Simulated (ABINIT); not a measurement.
Runs of ABINIT 10.8.3 (patched build) on TiSi. The structure is orthorhombic, space group Amm2 (No. 38). Conventional cell: a = 3.799 Å, b = 3.613 Å, c = 4.279 Å, α = 90.00°, β = 90.00°, γ = 90.00°. Ti (site symmetry mm2) is surrounded by 8 Si at 2.62 to 2.90 Å and 4 Ti at 2.80 Å. Around Si (site symmetry mm2) lie 8 Ti at 2.62 to 2.90 Å and 4 Si at 2.80 Å. The cell comes from a database or a generator and needn't be the stable form of this composition.

| task | level | potentials or basis | cell | cell freedom (optcell) | optimiser (ionmov) | cutoff smearing ecutsm (Ha) | force stop (Ha/bohr) | gap on the mesh (eV) | pressure (GPa) | relaxed volume (Å³/atom) |
| --- | --- | --- | --- | --- | --- | --- | --- | --- | --- | --- |
| relaxation of cell and atoms | LDA | PseudoDojo NC SR LDA v0.4.1 standard | relaxed | 2 | 2 | 0.5 | 2e-05 | none | 0.0 | 13.79 |
| single point | PBEsol | PseudoDojo NC SR PBEsol v0.4 stringent | cell relaxed | - | - | - | - | none | 0.0 | - |
| relaxation of cell and atoms | PBEsol | PseudoDojo NC SR PBEsol v0.4 stringent | relaxed | 2 | 2 | 0.5 | 2e-05 | none | 0.0 | (a) |
| single point | LDA | PseudoDojo NC SR LDA v0.4.1 standard | cell relaxed | - | - | - | - | none | 0.0 | - |

Alike in all rows: no spin polarisation; k mesh 5 × 8 × 8; cutoff (eV) 1143; smearing fermi-dirac 0.05 eV.

Estimate the missing entries.

(a) 14.17.

A gap of «none» marks a metal or a gap under the smearing width.

Wall time of the runs with 2 atoms in the input: LDA single point, 20 s on 4 MPI ranks; PBEsol single point, 47 s on one thread; LDA cell relaxation, 7 min on 4 MPI ranks; PBEsol cell relaxation, 16 min on one thread. They ran on Arm Neoverse V2 or Intel Xeon Platinum 8259CL (Skylake/Cascade Lake). Launch command of the longest: `abinit run.abi > log 2>&1`. Each time covers all that its run computed. The hosts were shared with other jobs.
